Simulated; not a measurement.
The system is LaTe.

```
La Te
1.0
     0.00000    3.21800    3.21800
     3.21800    0.00000    3.21800
     3.21800    3.21800    0.00000
La Te
1 1
Direct
  0.00000 0.00000 0.00000
  0.50000 0.50000 0.50000
```

Program: an electronic-structure code. Alike in all runs: task band structure; potentials or basis built-in PAW; cell as given; smearing fermi-dirac 0.05 eV. Hardware: 2 threads of Arm Neoverse V2 (shared host).

Task: Order these runs on this cell by their wall time, lowest first.
A. level r2SCAN; spin off; k mesh 7 × 7 × 7; cutoff (eV) 500
B. level PBEsol; spin SOC, no magnetisation; k mesh 5 × 5 × 5; cutoff (eV) 420
C. level revPBE; spin off; k mesh 7 × 7 × 7; cutoff (eV) 420

Result: C (2.2 s), A (7 s), B (34 s).

Caveats: the magnetic or orbital state may not be the lowest (some runs).

Runs at the PBE level aren't shown here.
